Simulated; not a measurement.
**Redistribution: C3H6O + CH3I → C2H3IO + C2H6**

Species: C3H6O `CC(C)=O`, singlet; CH3I (methyl iodide) `CI`, singlet; C2H3IO (acetyl iodide) `CC(=O)I`, singlet; C2H6 (ethane) `CC`, singlet. The partners trade CH3 for I; both sit on C, so the bond types are kept.

Shapes, held fixed at every level: PBE0-D4/def2-TZVP. Programs: an electronic-structure code. The zero-point and thermal change to 298 K, harmonic and unscaled (PBE0-D4/def2-TZVP), is +1.9 kJ/mol.

**The experiment to reproduce.** Tabulated heats of formation (Active Thermochemical Tables, CRC Handbook of Chemistry and Physics): C3H6O -216.1 (ATcT); CH3I +15.0 (ATcT); C2H3IO -126.4 (CRC); C2H6 -83.8 (ATcT) kJ/mol, which give ΔH(298 K) = -9.1 kJ/mol.

```csv
level,kind,ΔH (kJ/mol),computed − measured,core time (all species)
PBE-D4/def2-TZVPP,GGA,-27.2,-18.1,17 s
r2SCAN-D4/def2-TZVPP,meta-GGA,-24.5,-15.4,32 s
r2SCAN0-D4/def2-TZVPP,global hybrid,-14.3,-5.2,33 s
wB97M-V/def2-TZVPP,range-separated hybrid,-7.0,+2.1,73 s
MP2/def2-TZVPP,perturbation theory,-16.7,-7.6,–
CCSD(T)/def2-SVP,coupled cluster or CI,-17.7,-8.7,26 s
CCSD/def2-TZVPP,coupled cluster or CI,-3.2,+5.9,–
CCSD(T)/def2-TZVPP,coupled cluster or CI,-9.3,-0.2,9.1 min
```

Nearest: CCSD(T)/def2-TZVPP (-0.2); farthest: PBE-D4/def2-TZVPP (-18.1). 6 of 8 levels lie within 10 kJ/mol. The heats of C2H3IO come from older tables and can be uncertain by 10 kJ/mol or more. For atoms past krypton def2 sets carry core potentials with scalar relativity. Outer-core shells of I are correlated, in sets that cover them unevenly. Core time is wall time times threads, on shared x86 and Arm servers, and rough.

Run times: 28 timed runs behind this (inputs of 5 to 10 atoms) took 0.5 s to 2.3 min of wall time each (median 3.4 s), on 2 to 4 threads of Arm Neoverse V1 (where recorded). Of these: PBE-D4/def2-TZVPP single point (4 runs), 0.65 to 2.9 s each; PBE0-D4/def2-TZVP vibrational analysis (4 runs), 15 s to 2.3 min each. Each time covers all that its run computed. Some hosts were shared, and the program was a development build.
